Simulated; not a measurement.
Crystal: AgPt.

```xyz
2
Lattice="1.3977 0.8069 4.7465 -1.3977 0.8069 4.7465 0.0000 -1.6139 4.7465" Properties=species:S:1:pos:R:3 pbc="T T T"
Pt    0.0000    0.0000    7.1197
Ag    0.0000    0.0000    0.0000
```

The cell comes from a database or a generator and needn't be the stable form of this composition.

```yaml
Program: an electronic-structure code
Task: relaxation of cell and atoms
Functional: HF
Potentials_or_basis: built-in PAW
Cutoff: "420 eV (not typed: the program's choice for these potentials)"
k_mesh: 6 × 6 × 6
Occupations: fermi-dirac, width 0.05 eV
Spin: no spin polarisation
```

At the start: volume 16.06 Å³/atom.

**Question.** How do energy, volume and symmetry change on relaxing?

**Answer.** It ends after 7 steps and the volume is 17.81 Å³/atom (+10.9 %); space group R-3m (No. 166, to 0.05 Å).

The path:
| step | energy change (eV) | largest force (eV/Å) | volume (Å³) |
| --- | --- | --- | --- |
| 1 | 0.0000 | 0.0000 | 32.12 |
| 2 | -0.1299 | 0.0000 | 36.72 |
| 3 | -0.1424 | 0.0000 | 35.89 |
| 4 | -0.1436 | 0.0000 | 35.66 |
| 5 | -0.1526 | 0.0000 | 35.66 |
| 6 | -0.1527 | 0.0000 | 35.61 |
| 7 | -0.1526 | 0.0000 | 35.61 |

Final structure:
```cif
data_structure
_symmetry_space_group_name_H-M 'P 1'
_symmetry_Int_Tables_number 1
_cell_length_a 5.1312
_cell_length_b 5.1312
_cell_length_c 5.1312
_cell_angle_alpha 32.975
_cell_angle_beta 32.975
_cell_angle_gamma 32.975
_cell_volume 35.61
loop_
_atom_site_label
_atom_site_type_symbol
_atom_site_fract_x
_atom_site_fract_y
_atom_site_fract_z
_atom_site_occupancy
Pt1 Pt 0.50000 0.50000 0.50000 1
Ag1 Ag 0.00000 0.00000 0.00000 1
```

Caveat: the k mesh is coarse (spacing up to 0.44 Å⁻¹), so the values aren't converged, least of all with exact exchange; the plane-wave basis is chosen anew once the cell has moved, so the energies of steps on either side of that aren't comparable; the pressure holds a Pulay correction of +0.4 GPa for the finite cutoff; the PAW data sets come from PBE, with cores solved anew for the run's functional, which leaves a small shift of forces and pressure.

Timing: the HF cell relaxation behind this (2 atoms in its input) needed 2.7 min (wall time) on one NVIDIA H100 GPU, with 2 threads of AMD EPYC 7R13 (Zen 3). The host was shared, and the program was a development build.
